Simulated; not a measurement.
A first try at a test of the smearing width of Sn, space group Im-3m, using the Python package of the program (0.2.0).

Contents of `sn.xyz`:
```text
1
Lattice="-1.89465182 1.89465182 1.89465182 1.89465182 -1.89465182 1.89465182 1.89465182 1.89465182 -1.89465182" Properties=species:S:1:pos:R:3 pbc="T T T"
Sn    0.00000000    0.00000000    0.00000000
```

`sn.py`
```python
# -*- coding: utf-8 -*-
"""Smearing width test for Sn."""

from dataclasses import dataclass

import dft as az
from tabulate import tabulate


@dataclass
class Settings:
    xc: str = "pbesol"
    kmesh: tuple[int, ...] = (8, 8, 8)


settings = Settings()


def main():
    sn = az.Crystal.from_extxyz("sn.xyz")

    model = (
        sn.calculation()
        .basis(16 * az.Ha)
        .functional(settings.xc)
        .kpoints(*settings.kmesh)
        .scf(nelm=100)
        .forces()
        .stress()
    )

    rows = []
    for value in [0.25, 0.15, 0.1, 0.05, 0.025]:
        rep = model.occupations("fermi_dirac", width=value).run(threads=1, backend="cpu").report
        rows.append((value, rep["free_energy_ev"] / len(rep["lattice"]["sites"]), rep["n_iterations"], sum(rep["stress_gpa"][i][i] for i in range(3)) / 3, max(abs(f) for row in rep["forces_ev_ang"] for f in row), rep["n_kpoints"]))

    print(tabulate(rows, headers=["width (eV)", "F/atom (eV)", "iterations", "P (GPa)", "max force (eV/A)", "k-points"], floatfmt=".4f", tablefmt="plain"))

    # the last row is the reference
    for row in rows[:-1]:
        shift = 1000 * (row[1] - rows[-1][1])
        print(f"{row[0]}: {shift:+.2f} meV/atom" + ("  (within 2 meV)" if abs(shift) < 2 else ""))


if __name__ == "__main__":
    main()
```

Running `python sn.py` prints:
```text
Traceback (most recent call last):
  File "sn.py", line 46, in <module>
    main()
    ~~~~^^
  File "sn.py", line 27, in main
    .scf(nelm=100)
     ~~~^^^^^^^^^^
TypeError: ScfStep.scf() got an unexpected keyword argument 'nelm'
```

Find the fault and give the corrected script.

The fault: the step has no keyword nelm; its name for that setting is max_iterations, and without it the default holds. The correction:

```diff
--- before
+++ after
@@ -26,3 +26,2 @@
         .kpoints(*settings.kmesh)
-        .scf(nelm=100)
         .forces()
```

After the fix:

Output of `python sn.py`:
```text
  width (eV)    F/atom (eV)    iterations    P (GPa)    max force (eV/A)    k-points
      0.2500     -5949.8061             6    -1.7221              0.0000          29
      0.1500     -5949.7613             6    -1.7709              0.0000          29
      0.1000     -5949.7445             7    -1.7265              0.0000          29
      0.0500     -5949.7328             6    -1.6823              0.0000          29
      0.0250     -5949.7288             7    -1.7351              0.0000          29
0.25: -77.30 meV/atom
0.15: -32.51 meV/atom
0.1: -15.75 meV/atom
0.05: -4.05 meV/atom
```

The mesh is modest for a metal, so energies can be off by several to tens of meV an atom and pressures by half a GPa or more; differences at equal mesh fare better. The smearing is wide enough that free energy and stress hold a thermal part of the electrons. Forces vanish by symmetry here and test nothing. The narrowest width needs the finest mesh, so the last row is no converged reference. Pressure is positive in compression. This isn't the structure that Sn takes at ambient conditions. Processor time in the engine: 2.5 s on 1 thread of Arm Neoverse V2, with other jobs on the host, peak memory 0.33 GiB.

(A comment or docstring line of the script was reworded after the run, the code is as it ran; lines on the test bed's own set-up are left out of the output.)
